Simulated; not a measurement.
This input for TlBi2 was spoiled on purpose:

```yaml
crystal:
  lattice:
    - [5.682152795076, 2.886744440945e-11, 0.0]
    - [-2.841076397563, 4.920888668706, 0.0]
    - [0.0, 0.0, 3.4279529197]
  atoms:
    - { symbol: Bi, position: [0.6666666666667, 0.3333333333333, 0.5] }
    - { symbol: Bi, position: [0.3333333333333, 0.6666666666667, 0.5] }
    - { symbol: Tl, position: [0.0, 0.0, 0.0] }
basis:
  ecutwfc: 500
  ecutrho_ratio: 4
kpoints:
  mp_grid: { grid: [8, 8, 10] }
hamiltonian:
  xc: r2scan
scf:
  occupations: { method: fixed }
  max_iter: 75
output:
  forces: true
  stress: true
```

Launched as:
```sh
dft run input.yaml --threads 4 --pin off --max-ram 7168MiB --backend cpu --events-out ev --progress --plain --runs-dir out
```

Problem. What is wrong with it?

Solution. Fixed occupations whatever the gap. Against the sound input: scf.occupations: {"method": "gaussian", "width": 0.05} → {"method": "fixed"} (the cap on iterations is only a precaution).

What the program printed:

```
Error: inconsistent input (scf.occupations.method, magnetization): a σ = 0 step fill (method: fixed, or a smearing width below the step floor) cannot realise an odd electron count (43) without a locked total moment — the per-k integer fill puts the same N_el/2 bands in each spin channel; set magnetization.spin_polarized: true with magnetization.spin_locking.lock_magnetization: hard and an odd magnetization.initial_magnetization (the unpaired electron then fills one channel), or use a smearing method with a finite width, such as fermi_dirac
```

The input was refused before any iteration. It ran for 0.14 s on 4 threads of Arm Neoverse V2, on a shared host, peak memory 0.092 GiB. The run before the change (r²SCAN, 500 eV, 8×8×10 mesh) gave:

```tsv
run	P (GPa)	gap on the mesh (eV)	cell moment (μB)	largest force component (eV/Å)
sound	0.0	metal	–	0.000
```

The chain of runs began from a structure of the Materials Project database, expanded in volume; all values here are this work's own. Such entries can be computed or ordered models and not known phases.
